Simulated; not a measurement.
**WO2 at a changed volume: Quadrupolar parameters**

The cell is a refined structure from the COD, relaxed with PBE at fixed cell and then changed (volume scaled by 1.04, ions relaxed).

Space group P2_1/c (No. 14); a = 5.6367, b = 4.9631, c = 5.7389 Å, β = 120.44°.

```
site  Wyckoff  site symmetry       x       y       z
   W       4e              1  0.7708  0.0061  0.7844
  O5       4e              1  0.8883  0.7792  0.1210
  O9       4e              1  0.6088  0.3006  0.9078
```

One atom of each set is listed.

All values are calculated (DFT, PBE, plane waves and PAW, scalar-relativistic, collinear spin, 420 eV cutoff, Γ-centred 8×8×8 k-points, Fermi–Dirac smearing 0.05 eV), not measured. Start moments as typed (μB): 2 on each W, none on the rest.

V_zz is the principal component of the electric field gradient with the largest magnitude, η = (V_xx − V_yy)/V_zz and C_Q = eQV_zz/h.

¹⁷O: I = 5/2, Q = -25.58 mb. Q values from Pyykkö, Mol. Phys. 116, 1328 (2018).

| site | atoms | first shell | V_xx, V_yy, V_zz (10²¹ V/m²) | η | C_Q (MHz) |
| --- | --- | --- | --- | --- | --- |
| W | 4 | 6 O at 1.99–2.11 Å | 3.72, 6.18, -9.90 | 0.25 | – |
| O5 | 4 | 3 W at 1.99–2.03 Å; also 1 W at 3.24 Å | -0.72, -2.98, 3.70 | 0.61 | -2.29 |
| O9 | 4 | 3 W at 2.03–2.11 Å | 0.44, 2.80, -3.24 | 0.73 | 2.00 |

At O9 V_zz stands upright on the plane through its three neighbours (within 1°).

W has no stable isotope with a ground-state quadrupole moment in the table, so no C_Q is given.

With no gap above 0.1 eV, as in a metal, the gradients converge slowly in k; expect changes of a tenth or more on a denser mesh. Without spin–orbit coupling the gradients at and beside W can be off by some per cent, at some sites by more. The start moments die out, and the run ends without spin.

Cost: the run behind this (12 atoms in its input) needed 3.1 min on 4 threads of Intel Xeon Platinum 8259CL (Skylake/Cascade Lake), with a peak memory of 2.8 GiB. The command was `dft run input.yaml --threads 4 --pin off --max-ram 8192MiB --backend cpu --events-out ev --progress --plain --runs-dir out`. The host was shared with other jobs. The program was a development build.
